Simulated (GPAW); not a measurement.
NiPt3:

```
Pt Ni
1.0
     3.85504    0.00000    0.00000
     0.00000    3.85504    0.00000
     0.00000    0.00000    3.85504
Pt Ni
3 1
Direct
  0.50000 0.50000 0.00000
  0.50000 0.00000 0.50000
  0.00000 0.50000 0.50000
  0.00000 0.00000 0.00000
```

The cell comes from a database or a generator and needn't be the stable form of this composition.

| Quantity | Value |
| --- | --- |
| Program | GPAW 26.7.0 |
| Task | relaxation of cell and atoms |
| Functional | PBEsol |
| Dispersion | D4 |
| Potentials or basis | PAW data sets generated in the run's folder for this functional |
| Cutoff | 600 eV |
| Basis | pw |
| k mesh | 5 × 5 × 5 |
| Occupations | fermi-dirac, width 0.05 eV |
| Spin | collinear spin, ferromagnetic start |
| Starting moments | [0.0, 0.0, 0.0, 1.0] μB |

At the start: pressure -8.5 GPa; volume 14.32 Å³/atom.

Question: How do energy, volume and symmetry change on relaxing?

Answer: Over 4 steps the energy falls by 13.4 meV/atom and the volume is 13.84 Å³/atom (-3.4 %); space group Pm-3m (No. 221, to 0.05 Å); moment 1.36 μB per cell.

Step by step:
```tsv
step	energy change (eV)	largest force (eV/Å)	pressure (GPa)	volume (Å³)
1	0.0000	0.0000	-8.51	57.29
2	-0.0217	0.0000	-6.66	56.83
3	-0.0534	0.0000	0.47	55.24
4	-0.0534	0.0000	-0.02	55.34
```

Final structure:
```
Pt Ni
1.0
     3.81084    0.00000    0.00000
     0.00000    3.81084    0.00000
     0.00000    0.00000    3.81084
Pt Ni
3 1
Direct
  0.50000 0.50000 0.00000
  0.50000 0.00000 0.50000
  0.00000 0.50000 0.50000
  0.00000 0.00000 0.00000
```

Caveat: each step starts from the last one's moments, so a moment once lost doesn't come back; the stock nickel data set gives pressures a few GPa off other programs; the real-space grid changes only in steps as the cell moves; pairwise dispersion overbinds metals, which lowers pressure and volume.

The PBEsol+D4 cell relaxation behind this (4 atoms in its input) took 4.3 min of wall time on one thread of Arm Neoverse V2. The host was shared with other jobs.
